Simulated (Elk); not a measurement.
# ZrPt3: responses from an all-electron ground state, part 2 of 2

What do optics, loss spectra, masses and momentum densities look like from an all-electron calculation? Runs: reference run (Elk).

Elk 11.2.3, locally patched; DFT LDA; atomic units in input and logs. Earlier steps stand in the parts before.

### 6 Reference run, Compton profiles, Elk

The input, elk.in:

```
tasks
  1
  170

xctype
  3

rgkmax
  7.5

gmaxvr
  14.0

lmaxapw
  9

lmaxo
  7

lmaxi
  2

nrmtscf
  1.5

lradstp
  4

nempty
  4

epspot
  1e-06

epsengy
  0.0001

maxscl
  1

swidth
  0.001

lorbcnd
  .true.

nxlo
  3

hkmax
  8

sppath
  './'

avec
  7.54000723726 0.00000000000 0.00000000000
  0.00000000000 7.54000723726 0.00000000000
  0.00000000000 0.00000000000 7.54000723726

atoms
  2
  'Zr.in'
  1
  0.000000000000 0.000000000000 0.000000000000   0.000 0.000 0.000
  'Pt.in'
  3
  0.000000000000 0.500000000000 0.500000000000   0.000 0.000 0.000
  0.500000000000 0.000000000000 0.500000000000   0.000 0.000 0.000
  0.500000000000 0.500000000000 0.000000000000   0.000 0.000 0.000

ngridk
  6 6 6
```

Later starts in the same folder change the input so (the last one is shown):

Changes to elk.in since step 6:

```diff
@@ -1,4 +1,3 @@
 tasks
-  1
-  170
+  171
 
@@ -38,3 +37,3 @@
 maxscl
-  1
+  150
 
@@ -73 +72,6 @@
   6 6 6
+
+plot1d
+  2 17
+  0.0 0.0 0.0
+  2.7713492411 2.7713492411 2.7713492411
```

Launch:

```bash
$ OMP_NUM_THREADS=2 elk
```

Standard output:

```text
┌─────────────────────────────────┐
│ Elk code version 11.2.3 started │
└─────────────────────────────────┘

┌──────────────────┐
│ Current task : 1 │
└──────────────────┘

Warning(gndstate): core states of species 2 leak from the muffin-tin :   0.9249431019E-03

┌────────────────────┐
│ Current task : 170 │
└────────────────────┘

Info(writeemd): electron momentum density written to EMD.OUT
 for all H+k-vectors up to |H+k| < hkmax

┌──────────────────┐
│ Elk code stopped │
└──────────────────┘
```

INFO.OUT:

```text
┌─────────────────────────┐
│ Elk code version 11.2.3 │
└─────────────────────────┘

All units are atomic (Hartree, Bohr, etc.)

┌──────────────────────────────────────────┐
│ Ground-state run resuming from STATE.OUT │
└──────────────────────────────────────────┘

Lattice vectors :
   7.540007237       0.000000000       0.000000000
   0.000000000       7.540007237       0.000000000
   0.000000000       0.000000000       7.540007237

Reciprocal lattice vectors :
  0.8333129014       0.000000000       0.000000000
   0.000000000      0.8333129014       0.000000000
   0.000000000       0.000000000      0.8333129014

Unit cell volume      :    428.6622984
Brillouin zone volume :   0.5786611381

Muffin-tin inner radius fraction :   0.1000000000E-01

Nuclei treated as point charges

Species : 1 (Zr)
 parameters loaded from : Zr.in
 name : zirconium
 nuclear charge    :   -40.00000000
 electronic charge :    40.00000000
 atomic mass :    166291.1793
 muffin-tin radius :    2.280000000
 number of radial points in muffin-tin :    897
 inner part over the whole radius :   0.9778637508E-02
 number on inner part of muffin-tin    :    641
 approximate nuclear radius :   0.8202877663E-04
 number of mesh points to nuclear radius :    331
 atomic positions (lattice), magnetic fields (Cartesian) :
  1 :   0.00000000  0.00000000  0.00000000    0.00000000  0.00000000  0.00000000

Species : 2 (Pt)
 parameters loaded from : Pt.in
 name : platinum
 nuclear charge    :   -78.00000000
 electronic charge :    78.00000000
 atomic mass :    355605.4401
 muffin-tin radius :    2.460000000
 number of radial points in muffin-tin :   1049
 inner part over the whole radius :   0.9784468351E-02
 number on inner part of muffin-tin    :    757
 approximate nuclear radius :   0.1029052813E-03
 number of mesh points to nuclear radius :    413
 atomic positions (lattice), magnetic fields (Cartesian) :
  1 :   0.00000000  0.50000000  0.50000000    0.00000000  0.00000000  0.00000000
  2 :   0.50000000  0.00000000  0.50000000    0.00000000  0.00000000  0.00000000
  3 :   0.50000000  0.50000000  0.00000000    0.00000000  0.00000000  0.00000000

Total number of atoms per unit cell :    4
Total muffin-tin volume :    236.7217710
 ratio of muffin-tin to unit cell volume :   0.5522337093

Spin treatment :
 spin-unpolarised

Number of Bravais lattice symmetries :   48
Number of crystal symmetries         :   48
Crystal has inversion symmetry
Real symmetric eigensolver will be used

k-point grid :      6     6     6
k-point offset :    0.000000000       0.000000000       0.000000000
k-point set is reduced with full crystal symmetry group
Total number of k-points :       20

Muffin-tin radius times maximum |G+k| :    7.500000000
 using average radius
Maximum |G+k| for APW functions       :    3.105590062
Maximum (1/2)|G+k|²                   :    4.822344817
Maximum |G| for potential and density :    14.00000000
Constant for pseudocharge density :    9
 order of it for each species :   16  16
 order of it for pair densities of each species (exact exchange by exxq0 0: 17) :   10  12
Radial integration step length :    4

G-vector grid sizes :     35    35    35
Number of G-vectors :    19933

Maximum angular momentum used for
 APW functions            :    9
 outer part of muffin-tin :    7
 inner part of muffin-tin :    2

Total nuclear charge    :   -274.0000000
Total core charge       :    172.0000000
Total valence charge    :    102.0000000
Total excess charge     :    0.000000000
Total electronic charge :    274.0000000

Effective Wigner radius, rₛ :   0.7201539913

Number of empty states         :     16
Total number of valence states :     68
Total number of core states    :    172

Conduction state local-orbitals added automatically
Third-order local-orbitals added for an l without core states : F
Total number of local-orbitals :    488

Exchange-correlation functional :      3     0     0
 Perdew-Wang/Ceperley-Alder, Phys. Rev. B 45, 13244 (1992)
 gradient requirement :    0
 local density approximation (LDA)

Smearing type :    3
 Fermi-Dirac
Smearing width :   0.1000000000E-02
Effective electronic temperature (K) :    315.7750248

Mixing type :    3
 Broyden mixing, J. Phys. A: Math. Gen. 17, L317 (1984)

Potential read in from STATE.OUT

┌──────────────────────────────┐
│ Self-consistent loop started │
└──────────────────────────────┘

┌─────────────────┐
│ Loop number : 1 │
└─────────────────┘

Reached self-consistent loops maximum

Energies :
 Fermi                       :     0.46748905150227
 sum of occupied eigenvalues :     -36080.947484539
 electron kinetic            :      66990.233686592
 core electron kinetic       :      64444.701544353
 Coulomb                     :     -124743.66315574
 Coulomb potential           :     -101542.75354229
 nuclear-nuclear             :     -5868.3762386267
 electron-nuclear            :     -136349.10041193
 Hartree                     :      17473.813494819
 Madelung                    :     -73972.286384597
 xc potential                :     -1528.4276288435
 exchange                    :     -1123.1714273498
 correlation                 :     -28.175512923462
 electron entropic           :    -0.27678231264377E-04
 total energy                :     -58904.776437099

Density of states at Fermi energy :    7.961805931
 (states/Hartree/unit cell)

Estimated indirect band gap :   0.1112422375E-01
 from k-point 2 to k-point 4
Estimated direct band gap   :   0.1770357712E-01
 at k-point 4

Charges :
 core                        :    172.0000000
 valence                     :    102.0000000
 interstitial                :    7.491902706
 muffin-tins (core leakage)
  species : 1 (Zr)
   atom 1                    :    37.15966458     (  0.2679011005E-04)
  species : 2 (Pt)
   atom 1                    :    76.44947757     (  0.9249431019E-03)
   atom 2                    :    76.44947757     (  0.9249431019E-03)
   atom 3                    :    76.44947757     (  0.9249431019E-03)
 total in muffin-tins        :    266.5080973
 total calculated charge     :    273.9963401
 total charge                :    274.0000000
 error                       :   0.3659854745E-02

┌──────────────────────────────┐
│ Self-consistent loop stopped │
└──────────────────────────────┘

Warning : core states of species 2 leak from the muffin-tin :   0.9249431019E-03
```

Run time: 2.3 min. Hardware: 2 threads of Arm Neoverse V1, shared host; peak memory 0.16 GiB.

Compton profiles of the valence electrons along Cartesian directions, one start of task 171 for each (the time above is their sum). J(p) is Elk's output over the volume of the zone, p in 1/bohr, momenta cut at hkmax = 8:

```tsv
p	J 100	J 110	J 111
0.0	22.626	22.875	22.407
0.2	22.191	22.030	22.072
0.5	20.509	20.349	20.563
0.8	18.076	17.917	18.042
1.0	15.290	15.516	15.391
1.2	12.256	12.594	12.525
1.5	9.638	9.797	9.646
1.8	7.449	7.147	7.347
2.0	5.774	5.547	5.696
2.2	4.534	4.613	4.544
2.5	3.655	3.772	3.687
2.8	3.059	3.102	3.068
3.0	2.654	2.606	2.643
3.2	2.373	2.357	2.368
3.5	2.180	2.185	2.179
3.8	2.030	2.032	2.033
4.0	1.907	1.905	1.906
```

### 7 The runs together

| run | mesh | volume (Å³/atom) | gap (eV) | direct gap (eV) |
| --- | --- | --- | --- | --- |
| LDA | 10×10×10 | 15.88 | none | – |

### 8 What came out

This closing draws on all 2 parts.

```
                                                                                  quantity            value
                                                                                  gap, LDA             none
strongest local maximum of Im εxx and peak of the loss along x, LDA, independent particles  2.0 and 13.5 eV
                                                                            J(0) along 100            22.63
```

There is no gap at this level. Spectra are summed at the mesh's points alone, so fine wiggles come from the mesh. Cautions: coarse k mesh; no spin-orbit coupling on heavy atoms.
